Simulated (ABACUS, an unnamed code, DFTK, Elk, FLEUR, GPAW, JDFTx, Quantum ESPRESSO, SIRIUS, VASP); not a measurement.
KI: programs and potentials compared

```
CELL_PARAMETERS angstrom
0.00000 3.53277 3.53277
3.53277 0.00000 3.53277
3.53277 3.53277 0.00000
ATOMIC_POSITIONS crystal
I 0.50000 0.50000 0.50000
K 0.00000 0.00000 0.00000
```

Alike in all runs: task equation of state; functional PBE; k mesh 7 × 7 × 7; occupations fermi-dirac, width 0.05 eV; no spin polarisation; no spin-orbit coupling.

```tsv
program and potentials	plane-wave cutoff (eV)	notes	equilibrium volume (Å³/atom)	bulk modulus (GPa)
DFTK, PseudoDojo SR PBE 0.4.1 standard (PBE)	1007	-	46.30	10.6
ABACUS, PseudoDojo NC SR 0.4.1 PBE standard, plane waves	1007	-	46.30	10.6
JDFTx, PseudoDojo-SR-PBE-0.5-standard with smoothed tails	1007	-	46.29	10.6
unnamed code, unnamed-code PAW (earlier soft set)	420	-	46.32	10.6
FLEUR, all-electron, FLAPW	-	-	46.32	10.6
Elk, all-electron APW+lo, large basis	-	-	46.32	10.6
VASP, PBE PAW files I, K_sv, 520 eV	520	-	46.45	10.6
Quantum ESPRESSO, SSSP 1.3 efficiency PBE	816	-	46.30	10.6
GPAW, GPAW PAW data sets (gpaw-data 1.2.1)	600	-	46.30	10.5
unnamed code, all-electron LAPW, scalar-relativistic	-	-	?	?
SIRIUS, PseudoDojo 0.4.1 PBE standard (scalar relativistic)	1030	-	46.30	10.6
```

Task: Estimate from the other rows what the run with the unnamed code, all-electron LAPW, scalar-relativistic gave.

Result: Equilibrium volume 46.31 Å³/atom; bulk modulus 10.6 GPa. The other rows, which needn't bracket it: equilibrium volume 46.29 to 46.45; bulk modulus 10.5 to 10.6.

Run times (inputs of 2 atoms): PBE equation of state in the unnamed code (2 runs), 11 to 31 s each on one thread. The hosts were shared, and the unnamed code was a development build. Quantum ESPRESSO was version 7.5.
